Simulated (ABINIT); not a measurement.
Input of an ABINIT 10.8.3 (patched build) run:

Contents of run.abi:

```
# Datasets: ground state, then fixed potential
ndtset 2

# Pseudopotentials
pp_dirpath "./"
pseudos "Nb.upf, C.upf"

# Structure
acell 3*1.0 Angstrom
rprim
     0.0000000000     2.2345500000     2.2345500000
     2.2345500000     0.0000000000     2.2345500000
     2.2345500000     2.2345500000     0.0000000000
ntypat 2
znucl 41 6
natom 2
typat 1 2
xred
     0.0000000000     0.0000000000     0.0000000000
     0.5000000000     0.5000000000     0.5000000000

# Plane-wave basis
ecut 41.0

# Exchange and correlation
ixc 7

# Bands and occupations
occopt 3
tsmear 0.05 eV

# SCF cycle
nstep 100

# Output
iomode 3
prtwf 0
prteig 0
prtebands 0
enunit 1
prtden1 1

# Dataset 1
kptopt1 1
ngkpt1 10 10 10
nshiftk1 1
shiftk1 0.0 0.0 0.0
nband1 13
tolvrs1 1.0e-10

# Dataset 2: bands along G-X-W-K-G-L-U-W-L-K
iscf2 -2
getden2 1
nband2 17
nbdbuf2 2
tolwfr2 1.0e-12
kptopt2 -9
ndivsm2 8
prteig2 1
prtvol2 -3
kptbounds2
     0.0000000000     0.0000000000     0.0000000000
     0.5000000000     0.0000000000     0.5000000000
     0.5000000000     0.2500000000     0.7500000000
     0.3750000000     0.3750000000     0.7500000000
     0.0000000000     0.0000000000     0.0000000000
     0.5000000000     0.5000000000     0.5000000000
     0.6250000000     0.2500000000     0.6250000000
     0.5000000000     0.2500000000     0.7500000000
     0.5000000000     0.5000000000     0.5000000000
     0.3750000000     0.3750000000     0.7500000000
```

Potentials or basis: PseudoDojo NC SR LDA v0.4 stringent.

Launch:

```bash
$ abinit run.abi > log 2>&1
```

Q: Estimate the band gap on the k mesh.

A: None (metal or under the smearing width).

Q: Predict the pressure.

A: -8.7 GPa.

Levels at the corners of the path, in eV from the Fermi level:
```
point  band 4  band 5  band 6  band 7  band 8  band 9  band 10  band 11  band 12  band 13
    Γ  -31.29  -13.23   -1.27   -1.27   -1.27   -0.13    -0.13    -0.13     0.42     0.42
    X  -31.59  -11.88   -4.13   -3.75   -1.22   -1.22     2.07     3.29     3.29     6.62
    W  -31.60  -11.05   -4.57   -4.30   -4.30    1.60     1.60     3.30     5.26     5.54
    K  -31.51  -11.14   -5.08   -4.12   -3.42   -0.24     2.54     3.48     5.66     6.00
    Γ  -31.29  -13.23   -1.27   -1.27   -1.27   -0.13    -0.13    -0.13     0.42     0.42
    L  -31.38   -9.49   -7.50   -5.06   -5.06    2.19     2.19     3.61     5.93     8.98
    U  -31.51  -11.14   -5.08   -4.12   -3.42   -0.24     2.54     3.48     5.66     6.00
    W  -31.60  -11.05   -4.57   -4.30   -4.30    1.60     1.60     3.30     5.26     5.54
    L  -31.38   -9.49   -7.50   -5.06   -5.06    2.19     2.19     3.61     5.93     8.98
    K  -31.51  -11.14   -5.08   -4.12   -3.42   -0.24     2.54     3.48     5.66     6.00
```

Time and hardware: the LDA band structure behind this (2 atoms in its input) took 1.7 min of wall time on one thread of Arm Neoverse V1. The host was shared with other jobs, which can slow a run.
